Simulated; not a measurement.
Input and command of a calculation (plane waves; scalar-relativistic PAW potentials unless the input names others):

```yaml
crystal:
  lattice:
    - [5.9702834052, 0.0, 0.0]
    - [-2.9851417026, 5.1704170967, 0.0]
    - [0.0, 0.0, 31.6121117973]
  atoms:
    - { symbol: Cl, position: [0.6666676007, 0.6769065538, 0.4553935538] }
    - { symbol: Cl, position: [0.3230934462, 0.9897610469, 0.4553935538] }
    - { symbol: Cl, position: [0.0102389531, 0.3333323993, 0.4553935538] }
    - { symbol: Ti, position: [0.3333333333, 0.6666666667, 0.4999973833], spin: 0.83 }
    - { symbol: Ti, position: [0.0, 0.0, 0.5000026167], spin: 0.83 }
    - { symbol: Cl, position: [0.6666657326, 0.9897601129, 0.5446064462] }
    - { symbol: Cl, position: [0.0102398871, 0.6769056197, 0.5446064462] }
    - { symbol: Cl, position: [0.3230943803, 0.3333342674, 0.5446064462] }
  periodic: [true, true, false]
basis:
  ecutwfc: "40 Ry/bohr"
kpoints:
  mp_grid: { grid: [6, 6, 1] }
hamiltonian:
  xc: pbe
  dispersion: d3bj
scf:
  occupations: { method: gaussian, width: 0.1 }
  max_iter: 50
output:
  forces: true
  eigenvalues: true
  stress: true
magnetization:
  spin_polarized: true
efield:
  axis: 3
  amplitude: 0.35
```

```bash
dft run input.yaml --threads 4 --pin off --max-ram 10240MiB --backend cpu --events-out ev --progress --plain --runs-dir out
```

Task: Will this input run?

Result: The program refuses it, because of a cutoff in the wrong unit (basis.ecutwfc: 420 → "40 Ry/bohr"). With the sound run's settings it is accepted.

Abridged log:
```
Error: YAML parse error: error: line 17 column 12: unknown unit factor `Ry/bohr`
  --> <input>:17:12
   |
15 |   periodic: [true, true, false]
16 | basis:
17 |   ecutwfc: "40 Ry/bohr"
   |            ^ unknown unit factor `Ry/bohr`
18 | kpoints:
19 |   mp_grid: { grid: [6, 6, 1] }
   |
```